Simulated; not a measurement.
Crystal: Si.

```xyz
4
Lattice="-3.3254 3.3254 1.9224 3.3254 -3.3254 1.9224 3.3254 3.3254 -1.9224" Properties=species:S:1:pos:R:3 pbc="T T T"
Si   -2.1363    2.1363    1.9224
Si    2.1363   -2.1363    1.9224
Si    2.1363    2.1363    1.9224
Si    1.1892    1.1892    0.0000
```

This isn't the form of Si at room conditions, which is diamond.

Base run:

| Item | Value |
| --- | --- |
| Program | unnamed code |
| Functional | PBEsol |
| Potentials or basis | all-electron LAPW, scalar-relativistic |
| Cutoff | 222 eV |
| Density cutoff | 889 eV |
| Basis error allowed | 0.001 eV/atom |
| k mesh | 8 × 8 × 8 |
| Occupations | fermi-dirac, width 0.05 eV |
| Spin | no spin polarisation |

Its results: band gap on the k mesh 0.16 eV, indirect (least direct gap 0.29 eV); pressure -0.4 GPa.

Q: After a change of settings the same cell gave: band gap on the k mesh 0.44 eV, indirect (least direct gap 0.58 eV); pressure 0.1 GPa. Which change was it?
A. functional from PBEsol to r2SCAN; basis error allowed from 0.001 eV/atom to 0.002 eV/atom
B. basis error allowed from 0.001 eV/atom to 0.002 eV/atom
C. functional from PBEsol to LDA; basis error allowed from 0.001 eV/atom to 0.002 eV/atom

A: A.

Not every run made on this cell is shown here.

Wall times with 4 atoms in the input: PBEsol single point, 5.8 s; LDA band structure, 12 s; PBEsol band structure, 13 s; r2SCAN band structure, 14 s. They ran on 2 threads of Arm Neoverse V2 or Intel Xeon 6975P-C (Granite Rapids). Each time covers all that its run computed. The hosts were shared, so the times are rough. The program was a development build.
